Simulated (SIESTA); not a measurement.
CdO under changes of volume

One of the cells (16.468 Å³/atom); the others are scaled copies at fixed shape and fractional positions:

```
CELL_PARAMETERS angstrom
3.64389 0.00000 0.00000
-1.82195 3.15571 0.00000
0.00000 0.00000 5.72849
ATOMIC_POSITIONS crystal
Cd 0.33333 0.66667 0.99866
Cd 0.66667 0.33333 0.49866
O 0.33333 0.66667 0.38624
O 0.66667 0.33333 0.88624
```

Measurements of this composition are mostly on another form, of space group No. 225.

| Property | Result |
| --- | --- |
| Program | SIESTA 5.4.2 |
| Functional | PBEsol |
| Potentials or basis | PseudoDojo 0.4 standard (PBEsol files) |
| Basis | DZP (energy shift 0.003 Ry; two zetas on semicore shells) |
| Grid cutoff | 800 Ry |
| Energy shift | 0.003 Ry |
| k mesh | 8 × 8 × 5 |
| Occupations | fermi-dirac, width 0.05 eV |
| Spin | no spin polarisation |

```tsv
volume (Å³/atom)	energy over the lowest point (meV/atom)	pressure (GPa)	largest force (eV/Å)
15.480	13.88	6.1	0.041
15.809	4.24	3.3	0.028
16.139	0.00	0.9	0.019
16.468	0.49	-1.3	0.012
16.797	?	?	?
17.127	13.71	-4.9	0.011
17.456	25.54	-6.5	0.018
```

**Question.** What does the run at 16.797 Å³/atom give?

**Answer.** Energy over the lowest point 5.25 meV/atom; pressure -3.2 GPa; largest force 0.003 eV/Å.

Worked out: A Birch-Murnaghan fit of order 3 (a polynomial in V^(-2/3)) to the other rows has its minimum at 16.26 Å³/atom with B0 = V·E''(V) = 109 GPa and B' = 4.8 at fixed shape and positions, which overstates the stiffness. It gives 5.21 meV/atom at 16.797 Å³/atom, against the run's 5.25, and -dE/dV = -3.2 GPa, against -3.2.

Energies are extrapolated to zero smearing.

Caveats: the basis of atomic orbitals isn't converged, which shifts pressures, moduli and gaps.

Time and hardware: 7 timed runs behind this (PBEsol single point; inputs of 4 atoms) took 35 to 39 s of wall time each (median 37 s), on one thread of Arm Neoverse V1. Launch command of the longest: `siesta CdO.fdf > CdO.out 2>&1`. The hosts were shared with other jobs, which can slow a run.
